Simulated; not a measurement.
MgS (Niningerite): equation of state with r2SCAN

Crystal: MgS (Niningerite).

```
S Mg
1.0
     0.00000    2.60165    2.60165
     2.60165    0.00000    2.60165
     2.60165    2.60165    0.00000
S Mg
1 1
Cartesian
  2.6016 2.6016 2.6016
  0.0000 0.0000 0.0000
```

* Program: an electronic-structure code
* Task: equation of state
* Functional: r2SCAN
* Potentials or basis: all-electron LAPW, scalar-relativistic
* Basis error allowed: 0.001 eV/atom
* k mesh: 9 × 9 × 9
* Occupations: fermi-dirac, width 0.05 eV
* Spin: no spin polarisation

| Property | Result |
| --- | --- |
| Equilibrium volume | 17.60 Å³/atom |
| Bulk modulus | 80 GPa |
| Pressure derivative of the bulk modulus | 4.0 |

Energy against volume, from the lowest point:
| volume (Å³/atom) | energy (meV/atom) |
| --- | --- |
| 16.553 | 17.22 |
| 16.905 | 7.33 |
| 17.257 | 1.73 |
| 17.609 | 0.00 |
| 17.962 | 1.79 |
| 18.314 | 6.75 |
| 18.666 | 14.58 |

All runs of the series together: 12 s on 1 thread of AMD EPYC 9B45 (Zen 5), with other jobs on the host.
